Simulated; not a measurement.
HgSe under strong compression

```xyz
2
Lattice="0.0000 2.9046 2.9046 2.9046 0.0000 2.9046 2.9046 2.9046 0.0000" Properties=species:S:1:pos:R:3 pbc="T T T"
Hg    0.0000    0.0000    0.0000
Se    2.9046    2.9046    2.9046
```

The base volume is that of a database entry, so it needn't be at zero pressure; the structure needn't be the stable phase, at rest or compressed.

Its volume is scaled at fixed shape and fractional positions.

All numbers are LDA results (scalar-relativistic) from the program, with a Γ-centred 11×11×11 k mesh, Fermi–Dirac smearing of 0.05 eV, no spin polarisation. Methods: LAPW: all electrons, basis error target 1 meV/atom; PAW: frozen-core files, cutoff 420 eV; crystal datasets: all electrons, by PAW datasets that the program makes for each cell.

Energies are extrapolated to zero smearing and count from the unscaled cell; pressure is positive in compression; gaps take the mesh and a band path. No temperature or zero-point motion is included.

Spin–orbit coupling is left out, which matters for the heavy atoms. The PAW files were made under PBE.

```tsv
V/V0	V (Å³/atom)	P LAPW (GPa)	ΔE LAPW (eV/atom)	P PAW − LAPW (GPa)	ΔE PAW − LAPW (meV/atom)
1.00	24.51	-6.33	0.000	0.00	0.0
0.65	15.93	59.4	0.770	-0.06	-0.6
0.55	13.48	135.8	?	-0.13	-1.9
0.45	11.03	309.6	5.406	-0.31	-4.9
```

Question: What belongs in the row "0.55", column "ΔE LAPW (eV/atom)"?

Answer: 2.187.

Question: From the table, what is the rise of the enthalpy H = E + pV up to the last row, and how stiff is the crystal between the last two rows?

Answer: ΔH = 5.406 eV + (309.6 GPa × 11.03 Å³ + 6.33 GPa × 24.51 Å³) × 0.006242 eV/(GPa·Å³) = 27.68 eV/atom, of which pV makes 80 %. The mean bulk modulus there is −ΔP/Δln V = 866 GPa.

Question: At the smallest volume, how far do crystal datasets lie from LAPW in pressure?

Answer: crystal datasets: 0.00 GPa, on a LAPW pressure of 309.6 GPa.

Run times: 9 timed runs behind this (inputs of 2 atoms) took 3.4 to 21 s of wall time each (median 8 s), on one thread of Intel Xeon Platinum 8488C (Sapphire Rapids). Launch command: `dft run input.yaml --threads 1 --pin off --max-ram 2048MiB --backend cpu --events-out ev --progress --plain --runs-dir out`. The hosts were shared, and the program was a development build.
